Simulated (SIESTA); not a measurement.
MgSi:

```xyz
8
Lattice="4.3880 0.0000 0.0000 0.0000 5.8693 0.0000 -1.9133 0.0000 5.8621" Properties=species:S:1:pos:R:3 pbc="T T T"
Si    1.0831    5.6022    1.7663
Si    1.0831    3.2018    1.7663
Si    1.3916    2.6675    4.0958
Si    1.3916    0.2672    4.0958
Mg    3.2595    4.4020    0.3820
Mg    3.2903    1.4673    2.1466
Mg   -0.7848    1.4673    5.4801
Mg   -0.8156    4.4020    3.7155
```

The cell comes from a database or a generator and needn't be the stable form of this composition.

| Property | Result |
| --- | --- |
| Program | SIESTA 5.4.2 |
| Task | single point |
| Functional | PBEsol |
| Potentials or basis | PseudoDojo 0.4 standard (PBEsol files) |
| Basis | DZP (energy shift 0.003 Ry; two zetas on semicore shells) |
| Grid cutoff | 800 Ry |
| Energy shift | 0.003 Ry |
| k mesh | 7 × 5 × 5 |
| Occupations | fermi-dirac, width 0.05 eV |
| Spin | no spin polarisation |

On this cell: pressure 0.8 GPa; largest force 0.130 eV/Å; band gap on the k mesh none (metal or under the smearing width).

The same run follows on a disturbed copy (atoms moved at random, drawn with an rms of 0.05 Å):

```
CELL_PARAMETERS angstrom
4.38801 0.00000 0.00000
0.00000 5.86934 0.00000
-1.91331 0.00000 5.86212
ATOMIC_POSITIONS crystal
Si 0.36940 0.95346 0.30059
Si 0.39490 0.53102 0.30526
Si 0.62495 0.46257 0.70071
Si 0.62382 0.04316 0.69863
Mg 0.77614 0.75197 0.07154
Mg 0.90452 0.26082 0.36543
Mg 0.23957 0.24830 0.93868
Mg 0.08571 0.75806 0.64016
```

What changes?

The energy (extrapolated to zero smearing) moves by +11.9 meV/atom; pressure 0.8 GPa; largest force 1.065 eV/Å; band gap on the k mesh none (metal or under the smearing width).

Forces in eV/Å, atoms in the order of the input:
```
Si  -0.006 -0.401  0.015
Si  -0.480  0.911 -0.270
Si   0.049 -0.533  0.343
Si   0.070  0.442  0.114
Mg   0.020  0.029 -0.075
Mg   0.338 -0.362 -0.003
Mg  -0.149 -0.009 -0.149
Mg   0.153 -0.076  0.023
```

Stress tensor (GPa, compression positive):
```
 0.72 -0.28  0.44
-0.28 -0.28 -0.30
 0.44 -0.30  1.88
```

Caveats: the basis of atomic orbitals isn't converged, which shifts pressures, moduli and gaps.

Time and hardware: of two timed runs behind this (PBEsol single point; inputs of 8 atoms), the shorter needed 2.5 min of wall time and the longer 2.7 min, on one thread of Arm Neoverse V1. Launch command of the longer: `siesta MgSi.fdf > MgSi.out 2>&1`. The hosts were shared with other jobs, which can slow a run.
